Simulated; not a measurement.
BiF3: frozen-core PAW against all-electron methods

```
Bi F
1.0
     0.00000    2.89265    2.89265
     2.89265    0.00000    2.89265
     2.89265    2.89265    0.00000
Bi F
1 3
Direct
  0.00000 0.00000 0.00000
  0.50000 0.50000 0.50000
  0.25000 0.25000 0.25000
  0.75000 0.75000 0.75000
```

Atom numbers follow the list: Bi1, F2, F3, F4.

Conventional cell: a = 5.785 Å, b = 5.785 Å, c = 5.785 Å, α = 90.00°, β = 90.00°, γ = 90.00°. Bi (atom 1) has 8 F at 2.51 Å as nearest neighbours. F (atom 2) has 8 F at 2.51 Å as nearest neighbours. Around F (atom 3) lie 4 Bi at 2.51 Å and 4 F at 2.51 Å.

The cell is a measured one (Crystallography Open Database entry 7202529); the temperature and pressure of the measurement aren't taken into account, and nothing was relaxed.

No spin–orbit coupling, which matters for the heavy atoms here.

Levels of theory: DFT, PBE, PAW with the program's default frozen-core files, scalar-relativistic; DFT, PBE, all-electron PAW with datasets made for the crystal, scalar-relativistic; DFT, PBE, all-electron LAPW, scalar-relativistic.

For PAW: a Γ-centred 8×8×8 k mesh, Fermi–Dirac smearing of 0.01 eV, cutoff 420 eV, no spin polarisation. The crystal-made all-electron datasets (AE datasets) take a cutoff of 340 eV at this cell. LAPW targets a basis error of 0.5 meV/atom. The runs share mesh, smearing and spin set-up. Plane-wave (PAW) pressures include the program's estimate of the Pulay term.

Stress and pressure are positive in compression.

Levels count from the top of the valence band.

| quantity | PAW | AE datasets | LAPW |
| --- | --- | --- | --- |
| pressure (GPa) | 0.06 | 0.08 | 0.07 |
| band gap (eV) | 3.979 | 3.977 | 3.978 |
| highest filled level at X (eV) | -0.137 | -0.137 | -0.137 |
| lowest empty level at X (eV) | 4.639 | 4.637 | 4.637 |
| highest filled level at W (eV) | 0.000 | 0.000 | 0.000 |
| lowest empty level at W (eV) | 5.526 | 5.525 | 5.525 |
| highest filled level at Γ (eV) | -1.082 | -1.081 | -1.081 |
| lowest empty level at Γ (eV) | 5.876 | 5.877 | 5.877 |

Run times: 3 timed runs behind this (inputs of 4 atoms) needed 23 to 35 s of wall time each, on one thread (processor not recorded). The program was a development build.
